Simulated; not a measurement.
**Relaxing TiRh**

All numbers below come from an electronic-structure code, DFT PBE, scalar-relativistic, plane waves, PAW. Cutoff 420 eV, Γ-centred k mesh, Gaussian smearing, no spin polarisation in the final step.

This is the end of a relaxation of cell and atoms.

```yaml
crystal:
  lattice:
    - [2.96062, 0.00000, 0.00000]
    - [0.00000, 2.96062, 0.00000]
    - [0.00000, 0.00000, 3.41935]
  atoms:
    - { symbol: Ti, position: [0.50000, 0.50000, 0.50000] }
    - { symbol: Rh, position: [0.00000, 0.00000, 0.00000] }
```

Energies over the elements count from the elements' standard structures at the same level, with no empirical corrections.

What space group does it have?

P4/mmm (No. 123). Conventional cell: a = 2.961 Å, c = 3.419 Å. Around Ti lie 8 Rh at 2.70 Å, 4 Ti at 2.96 Å and 2 Ti at 3.42 Å; Rh is coordinated by 8 Ti at 2.70 Å, 4 Rh at 2.96 Å and 2 Rh at 3.42 Å.

What is its formation energy per atom?

-0.74 eV/atom.

Is it a metal?

Yes, bands cross the Fermi level on the 18×18×16 mesh.

The final run used a 18×18×16 mesh on its 2-atom cell and 0.10 eV smearing. For metals, differences of a few meV/atom aren't resolved.

Cost: 2 runs of about 1.1 core-minutes in all, on Arm Neoverse V2 (shared hosts).